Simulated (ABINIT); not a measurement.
# Mg (P6_3/mmc) in ABINIT: notebook, part 2 of 2

ABINIT 10.8.3 (patched build).

## 4. Equation of state, LDA

run.abi

```
# Datasets: one volume each
ndtset 7
getwfk -1
scalecart1 3*0.9795861087
scalecart2 3*0.9864848297
scalecart3 3*0.9932883884
scalecart4 3*1.0000000000
scalecart5 3*1.0066227096
scalecart6 3*1.0131594038
scalecart7 3*1.0196128224

# Pseudopotentials
pp_dirpath "./"
pseudos "Mg.LDA_PW-JTH.xml"

# Structure
acell 3.2093 3.2093 5.2103 Angstrom
rprim
     1.0000000000     0.0000000000     0.0000000000
    -0.5000000000     0.8660254038     0.0000000000
     0.0000000000     0.0000000000     1.0000000000
ntypat 1
znucl 12
natom 2
typat 1 1
xred
     0.6666666667     0.3333333333     0.7500000000
     0.3333333333     0.6666666667     0.2500000000

# Plane-wave basis
ecut 21.0
pawecutdg 42.0

# k points
kptopt 1
ngkpt 10 10 5
nshiftk 1
shiftk 0.0 0.0 0.0

# Exchange and correlation
ixc 7

# Bands and occupations
nband 14
occopt 3
tsmear 0.05 eV

# SCF cycle
nstep 100
tolvrs 1.0e-9

# Output
iomode 3
prtwf 1
prtden 0
prteig 0
prtebands 0
enunit 2
```

Potentials or basis: JTH PAW LDA v2.0.

The run is started by

```bash
$ abinit run.abi > log 2>&1
```

run.abo:

```text
.Version 10.8.3 of ABINIT
 DATASET    1 : space group P6_3/m m c (#194); Bravais hP (primitive hexag.)
================================================================================
 Values of the parameters that define the memory need for DATASET  1.
     intxc =       0    ionmov =       0      iscf =      17    lmnmax =       8
     lnmax =       4     mgfft =      40  mpssoang =       2    mqgrid =    3001
     natom =       2  nloc_mem =       2    nspden =       1   nspinor =       1
    nsppol =       1      nsym =      24    n1xccc =       1    ntypat =       1
    occopt =       3   xclevel =       1
       mpw =        1368          nfft =       29160          nkpt =          42
 PAW method is used; the additional fine FFT grid is defined by:
   mgfftf=        60    nfftf =     77760
================================================================================
================================================================================
[... 71 lines left out ...]
 DATASET    7 : space group P6_3/m m c (#194); Bravais hP (primitive hexag.)
================================================================================
 Values of the parameters that define the memory need for DATASET  7.
     intxc =       0    ionmov =       0      iscf =      17    lmnmax =       8
     lnmax =       4     mgfft =      45  mpssoang =       2    mqgrid =    3001
     natom =       2  nloc_mem =       2    nspden =       1   nspinor =       1
    nsppol =       1      nsym =      24    n1xccc =       1    ntypat =       1
    occopt =       3   xclevel =       1
       mpw =        1540          nfft =       32805          nkpt =          42
 PAW method is used; the additional fine FFT grid is defined by:
   mgfftf=        60    nfftf =     96000
================================================================================
================================================================================

--------------------------------------------------------------------------------
------------- Echo of variables that govern the present computation ------------
--------------------------------------------------------------------------------
 -outvars: echo values of preprocessed input variables --------
            acell      6.0646980559E+00  6.0646980559E+00  9.8460400338E+00 Bohr
              amu      2.43050000E+01
             ecut      2.10000000E+01 Hartree
           enunit           2
           getwfk          -1
              ixc           7
           jdtset        1    2    3    4    5    6    7
         kptrlatt       10    0    0      0   10    0      0    0    5
          kptrlen1     4.82252202E+01
          kptrlen2     4.85648456E+01
          kptrlen3     4.88997862E+01
          kptrlen4     4.92302002E+01
          kptrlen5     4.95562375E+01
          kptrlen6     4.98780403E+01
          kptrlen7     5.01957433E+01
            natom           2
            nband          14
           ndtset           7
            ngfft1         27      27      40
            ngfft2         27      27      45
            ngfft3         27      27      45
            ngfft4         27      27      45
            ngfft5         27      27      45
            ngfft6         27      27      45
            ngfft7         27      27      45
          ngfftdg1         36      36      60
          ngfftdg2         36      36      60
          ngfftdg3         36      36      60
          ngfftdg4         36      36      60
          ngfftdg5         36      36      60
[... 39 lines left out ...]
           xangst2     1.5829628820E+00  9.1392404604E-01  3.8549114311E+00
                       2.0767034689E-17  1.8278480921E+00  1.2849704770E+00
           xangst3     1.5938802124E+00  9.2022716973E-01  3.8814978676E+00
                      -4.5347456875E-16  1.8404543395E+00  1.2938326225E+00
           xangst4     1.6046500000E+00  9.2644510947E-01  3.9077250000E+00
                       5.4315924094E-17  1.8528902189E+00  1.3025750000E+00
           xangst5     1.6152771310E+00  9.3258068639E-01  3.9336047279E+00
                      -2.6771018951E-17  1.8651613728E+00  1.3112015760E+00
           xangst6     1.6257662373E+00  9.3863657477E-01  3.9591483312E+00
                      -2.9488243339E-17  1.8772731495E+00  1.3197161104E+00
           xangst7     1.6361217155E+00  9.4461531287E-01  3.9843665164E+00
                      -3.2170851071E-17  1.8892306257E+00  1.3281221721E+00
            xcart1     2.9704469845E+00  1.7149883661E+00  7.2337830321E+00
                      -1.0336653354E-16  3.4299767323E+00  2.4112610107E+00
            xcart2     2.9913663144E+00  1.7270661469E+00  7.2847268445E+00
                       3.9244008009E-17  3.4541322938E+00  2.4282422815E+00
            xcart3     3.0119970790E+00  1.7389773244E+00  7.3349679280E+00
                      -8.5694274000E-16  3.4779546488E+00  2.4449893093E+00
            xcart4     3.0323490279E+00  1.7507275276E+00  7.3845300254E+00
                       1.0264222081E-16  3.5014550552E+00  2.4615100085E+00
            xcart5     3.0524313950E+00  1.7623220876E+00  7.4334356233E+00
                      -5.0589893929E-17  3.5246441752E+00  2.4778118744E+00
            xcart6     3.0722529333E+00  1.7737660581E+00  7.4817060378E+00
                      -5.5724703844E-17  3.5475321161E+00  2.4939020126E+00
            xcart7     3.0918219509E+00  1.7850642357E+00  7.5293615013E+00
                      -6.0794097761E-17  3.5701284713E+00  2.5097871671E+00
             xred      6.6666666667E-01  3.3333333333E-01  7.5000000000E-01
                       3.3333333333E-01  6.6666666667E-01  2.5000000000E-01
            znucl       12.00000

================================================================================

 chkinp: Checking input parameters for consistency, jdtset=   1.

 chkinp: Checking input parameters for consistency, jdtset=   2.
[... 40 lines left out ...]
 getcut: wavevector=  0.0000  0.0000  0.0000  ngfft=  36  36  60
         ecut(hartree)=     42.000   => boxcut(ratio)=   2.07712

--- Pseudopotential description ------------------------------------------------
- pspini: atom type   1  psp file is ./Mg.LDA_PW-JTH.xml
 Pseudopotential format is: paw10
 basis_size (lnmax)=  4 (lmn_size=  8), orbitals=   0   0   1   1
 Spheres core radius: rc_sph= 1.90157919
 Shapefunction is SIN type: shapef(r)=[sin(pi*r/rshp)/(pi*r/rshp)]**2
 Radius for shape functions =  1.70710089
 Compensation charge density is not taken into account in XC energy/potential

   4.34606995E+02                                ecore*ucvol(ha*bohr**3)
--------------------------------------------------------------------------------

[... 1276 lines left out ...]
-Cartesian components of stress tensor (GPa)         [Pressure= -3.8777E+00 GPa]
- sigma(1 1)=  4.33661057E+00  sigma(3 2)=  0.00000000E+00
- sigma(2 2)=  4.33661057E+00  sigma(3 1)=  0.00000000E+00
- sigma(3 3)=  2.95981676E+00  sigma(2 1)=  0.00000000E+00

== END DATASET(S) ==============================================================
================================================================================

 -outvars: echo values of variables after computation  --------
            acell      6.0646980559E+00  6.0646980559E+00  9.8460400338E+00 Bohr
           etotal1    -1.2697782324E+02
           etotal2    -1.2697768147E+02
           etotal3    -1.2697738007E+02
           etotal4    -1.2697694059E+02
           etotal5    -1.2697637895E+02
           etotal6    -1.2697571448E+02
           etotal7    -1.2697498407E+02
            fcart1    -4.5323906422E-29 -5.4952316104E-28 -0.0000000000E+00
                       4.5323906422E-29  5.4952316104E-28 -0.0000000000E+00
            fcart2    -0.0000000000E+00 -0.0000000000E+00 -0.0000000000E+00
                      -0.0000000000E+00 -0.0000000000E+00 -0.0000000000E+00
            fcart3    -5.5873336538E-30 -3.2258485890E-30 -0.0000000000E+00
                       5.5873336538E-30  3.2258485890E-30 -0.0000000000E+00
            fcart4    -0.0000000000E+00 -0.0000000000E+00 -0.0000000000E+00
                      -0.0000000000E+00 -0.0000000000E+00 -0.0000000000E+00
            fcart5    -2.2053282079E-29 -2.5464936689E-29 -0.0000000000E+00
                       2.2053282079E-29  2.5464936689E-29 -0.0000000000E+00
[... 38 lines left out ...]
                       0.0000000000E+00  0.0000000000E+00  0.0000000000E+00
           xangst1     1.5718928493E+00  9.0753275971E-01  3.8279531266E+00
                      -5.4699213880E-17  1.8150655194E+00  1.2759843755E+00
           xangst2     1.5829628820E+00  9.1392404604E-01  3.8549114311E+00
                       2.0767034689E-17  1.8278480921E+00  1.2849704770E+00
           xangst3     1.5938802124E+00  9.2022716973E-01  3.8814978676E+00
                      -4.5347456875E-16  1.8404543395E+00  1.2938326225E+00
           xangst4     1.6046500000E+00  9.2644510947E-01  3.9077250000E+00
                       5.4315924094E-17  1.8528902189E+00  1.3025750000E+00
           xangst5     1.6152771310E+00  9.3258068639E-01  3.9336047279E+00
                      -2.6771018951E-17  1.8651613728E+00  1.3112015760E+00
           xangst6     1.6257662373E+00  9.3863657477E-01  3.9591483312E+00
                      -2.9488243339E-17  1.8772731495E+00  1.3197161104E+00
           xangst7     1.6361217155E+00  9.4461531287E-01  3.9843665164E+00
                      -3.2170851071E-17  1.8892306257E+00  1.3281221721E+00
             xred      6.6666666667E-01  3.3333333333E-01  7.5000000000E-01
                       3.3333333333E-01  6.6666666667E-01  2.5000000000E-01
 Calculation completed.
```

What came out:

| Quantity | Value |
| --- | --- |
| Equilibrium volume | 21.74 Å³/atom (rough: see the caveat) |
| Bulk modulus at fixed shape and positions | 45 GPa (rough) |

Energy against volume, from the lowest point:
| volume (Å³/atom) | energy (meV/atom) |
| --- | --- |
| 21.843 | 0.00 |
| 22.308 | 1.93 |
| 22.772 | 6.03 |
| 23.237 | 12.01 |
| 23.702 | 19.65 |
| 24.167 | 28.69 |
| 24.631 | 38.63 |

Caveat: pressures at fixed basis lie under the slope of the energies; the minimum lies near or beyond the end of the volumes run; the cell was scaled at fixed shape and fractional positions, which overstates the stiffness of a crystal with free parameters, most of all of layers and chains.

## 5. Equation of state, rPW86PBE

Edit run.abi of step 4 so:

```diff
@@ -13,6 +13,6 @@
 pp_dirpath "./"
-pseudos "Mg.LDA_PW-JTH.xml"
+pseudos "Mg.GGA_PBE-JTH.xml"
 
 # Structure
-acell 3.2093 3.2093 5.2103 Angstrom
+acell 6.0646980518 6.0646980518 9.8460400271
 rprim
@@ -30,4 +30,4 @@
 # Plane-wave basis
-ecut 21.0
-pawecutdg 42.0
+ecut 15.0
+pawecutdg 30.0
 
@@ -40,3 +40,3 @@
 # Exchange and correlation
-ixc 7
+ixc -144130
 
@@ -57,2 +57,2 @@
 prtebands 0
-enunit 2
+enunit 1
```

Potentials or basis: JTH PAW PBE v2.0.

The run is started by

```bash
$ abinit run.abi > log 2>&1
```

Results (log left out):

```yaml
Equilibrium_volume: 22.86 Å³/atom
Bulk_modulus_at_fixed_shape_and_positions: 35 GPa
Pressure_derivative_of_the_bulk_modulus: "4.5 (rough: it moves with the points fitted)"
```

Energy against volume, from the lowest point:
```tsv
volume (Å³/atom)	energy (meV/atom)
21.843	5.37
22.308	1.28
22.772	0.00
23.237	0.79
23.702	2.90
24.167	7.18
24.631	12.94
```

Caveat: the cutoff is too short for stress, so the log's stress isn't used; pressures at fixed basis lie under the slope of the energies; the cell was scaled at fixed shape and fractional positions, which overstates the stiffness of a crystal with free parameters, most of all of layers and chains; the PAW data sets were made with another functional, which shifts forces and pressure a little.
